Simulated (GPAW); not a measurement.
Runs of GPAW 26.7.0 on TaN. Symmetry: Fm-3m, No. 225, cubic system. The conventional cell has a = 4.423 Å, b = 4.423 Å, c = 4.423 Å, α = 90.00°, β = 90.00°, γ = 90.00°. Ta (site symmetry m-3m) has 6 N at 2.21 Å as nearest neighbours. N (site symmetry m-3m) has 6 Ta at 2.21 Å as nearest neighbours. The cell comes from a database or a generator and needn't be the stable form of this composition.

```tsv
task	level	potentials or basis	cell	k mesh	cutoff (eV)	smearing	optimizer	fmax	max steps	convergence	band path	grid spacing	gap on the mesh (eV)	pressure (GPa)	V0 of scaled cells (Å³/atom)	B0 (GPa)
equation of state	PBE+D3(BJ)	GPAW PAW data sets (gpaw-data 1.2.1), pw	as given	8 × 8 × 8	800	fermi-dirac 0.05 eV	-	-	-	-	-	-	-	-	10.56	348
equation of state	LDA	the program's PAW data sets (release 1.2.1) made for this functional, pw	as given	8 × 8 × 8	800	fermi-dirac 0.05 eV	-	-	-	-	-	-	-	-	10.24	(b)
relaxation of cell and atoms	RPBE+D3(BJ)	the program's PAW data sets (release 1.2.1) made for this functional, pw	relaxed	10 × 10 × 10	800	fermi-dirac 0.05 eV	BFGS	0.01 eV/Å	40	density=1e-05 forces=0.0001	-	-	none	0.0	-	-
single point	PBE	GPAW PAW data sets (gpaw-data 1.2.1), pw	as given	10 × 10 × 10	800	gaussian 0.021 eV	-	-	-	-	-	-	none	(a)	-	-
```

Alike in all rows: no spin polarisation.

**Question.** Estimate the missing entries.

**Answer.** (a) -1.6; (b) 373.

Caveats: the real-space grid changes only in steps as the cell moves (some runs); pairwise dispersion overbinds metals, which lowers pressure and volume (some runs).

A k mesh can miss the band edges, and the runs leave out spin-orbit coupling on Ta.

A gap of «none» marks a metal or a gap under the smearing width.

Not every run made on this cell is shown here.

Wall-clock times with 2 atoms in the input: PBE single point, 27 s; RPBE+D3(BJ) cell relaxation, 62 s; LDA equation of state, 99 s; PBE+D3(BJ) equation of state, 1.7 min. They ran on one thread of Arm Neoverse V1 or Arm Neoverse V2. This isn't a like-for-like benchmark. The hosts were shared with other jobs.
